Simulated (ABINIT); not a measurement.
Set up this calculation in ABINIT 10.8.3 (patched build), as the native input.

```
Task                : equation of state
Functional          : PBE
Potentials or basis : JTH PAW PBE v2.0
Cutoff              : 707 eV
k mesh              : 8 × 8 × 7
Occupations         : fermi-dirac, width 0.05 eV
Spin                : no spin polarisation
Fine-grid cutoff    : 1306.15 eV
```

MoN2:

```
Mo N
1.0
     5.36471   -1.86900    0.00000
     5.36471    1.86900    0.00000
    -1.58576    0.00000    3.87321
Mo N
2 4
Direct
  0.61685 0.61685 0.30784
  0.38315 0.38315 0.69216
  0.58500 0.58500 0.84491
  0.41501 0.41501 0.15509
  0.83340 0.83340 0.55653
  0.16659 0.16659 0.44347
```

The cell comes from a database or a generator and needn't be the stable form of this composition.

The input as run:

run.abi

```
# Datasets: one volume each
ndtset 7
scalecart1 3*0.9795861087
scalecart2 3*0.9864848297
scalecart3 3*0.9932883884
scalecart4 3*1.0000000000
scalecart5 3*1.0066227096
scalecart6 3*1.0131594038
scalecart7 3*1.0196128224

# Pseudopotentials
pp_dirpath "./"
pseudos "Mo.GGA_PBE-JTH.xml, N.GGA_PBE-JTH.xml"

# Structure
acell 3*1.0 Angstrom
rprim
     5.3647070000    -1.8690040000     0.0000000000
     5.3647070000     1.8690040000     0.0000000000
    -1.5857620000     0.0000000000     3.8732050000
ntypat 2
znucl 42 7
natom 6
typat 1 1 2 2 2 2
xred
     0.6168460000     0.6168460000     0.3078430000
     0.3831540000     0.3831540000     0.6921570000
     0.5849950000     0.5849950000     0.8449120000
     0.4150050000     0.4150050000     0.1550880000
     0.8334050000     0.8334050000     0.5565300000
     0.1665950000     0.1665950000     0.4434700000
chkprim 0
chksymtnons 0
tolsym 1.0e-6

# Plane-wave basis
ecut 26.0
pawecutdg 48.0
pawxcdev 0

# k points
kptopt 1
ngkpt 8 8 7
nshiftk 1
shiftk 0.0 0.0 0.0

# Exchange and correlation
ixc 11

# Bands and occupations
nband 29
occopt 3
tsmear 0.00183747

# SCF cycle
nstep 100
tolvrs 1.0e-9

# Output
iomode 3
prtwf 0
prtden 0
prteig 0
prtebands 0
enunit 2
```

Potentials or basis: JTH PAW PBE v2.0.

Command:

```sh
$ mpirun --bind-to none -np 4 abinit run.abi > log 2>&1
```

Results of the run:

```
Equilibrium volume                        : 12.75 Å³/atom
Bulk modulus at fixed shape and positions : 231 GPa
Pressure derivative of the bulk modulus   : 4.4
```

Caveat: pressures at fixed basis lie under the slope of the energies; the cell was scaled at fixed shape and fractional positions, which overstates the stiffness of a crystal with free parameters, most of all of layers and chains; the atomic spheres overlap.

It took 25 min on 4 MPI ranks on Arm Neoverse V1 (shared host), peak memory 1.2 GiB a rank.
